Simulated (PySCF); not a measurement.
# SbAs: density of states with PBEsol

SbAs:

```
Sb As
1.0
     2.03271    1.17359    3.71659
    -2.03271    1.17359    3.71659
     0.00000   -2.34718    3.71659
Sb As
1 1
Direct
  0.77090 0.77090 0.77090
  0.22910 0.22910 0.22910
```

The cell is a database's computed one.

```
Program                                    : PySCF 2.14.0
Task                                       : density of states
Functional                                 : PBEsol
Potentials or basis                        : DZVP-MOLOPT-SR/GTH-PBE (potentials made for PBE)
k mesh                                     : 8 × 8 × 8
Occupations                                : fermi-dirac, width 0.05 eV
Spin                                       : no spin polarisation
Symmetry                                   : yes
Density cutoff                             : 50 Ha
Exponents discarded below (exp_to_discard) : 0.02 1/bohr^2
Potentials                                 : As GTH-PBE-q5, Sb GTH-PBE-q5
Gaussian width of the DOS                  : 0.15 eV
conv_tol                                   : 1e-07 Ha
max_cycle                                  : 60
Coulomb method                             : multigrid
```

```
Band gap on the k mesh : none (metal or under the smearing width)
Mulliken charges       : Sb +0.43; As -0.43 e
```

Levels at points of the mesh, in eV from the Fermi level:
```tsv
k point	band 2	band 3	band 4	band 5	band 6	band 7	band 8	band 9
(0.00, 0.00, 0.00)	-5.58	-2.35	-1.89	-1.89	1.79	2.78	2.78	6.60
(0.50, 0.00, 0.00)	-9.95	-2.46	-2.46	-0.59	-0.30	0.29	0.94	9.09
(0.50, 0.50, 0.00)	-8.66	-5.63	-3.94	-3.80	1.62	4.98	6.39	6.98
(0.50, 0.50, 0.50)	-9.30	-1.62	-1.62	-0.70	0.55	0.55	1.46	8.50
```

States per cell in windows of 1 eV (zero at the Fermi level; states under -8 eV left out):
```csv
from (eV),total
-8.0,0.27
-7.0,0.10
-6.0,0.59
-5.0,0.98
-4.0,1.41
-3.0,1.48
-2.0,1.06
-1.0,0.48
0.0,0.93
1.0,1.30
2.0,1.49
3.0,1.21
4.0,0.71
5.0,0.65
6.0,1.20
7.0,1.02
```

Wall time 5.6 min on 2 threads of Intel(R) Xeon(R) Processor @ 2.50GHz (Skylake/Cascade Lake), on a shared host, peak memory 2.7 GiB.

Caveat: Mulliken charges move with the basis; the basis of atomic orbitals isn't converged, which shifts pressures, moduli and gaps. The run has no spin-orbit coupling, so splittings on Sb are missing.
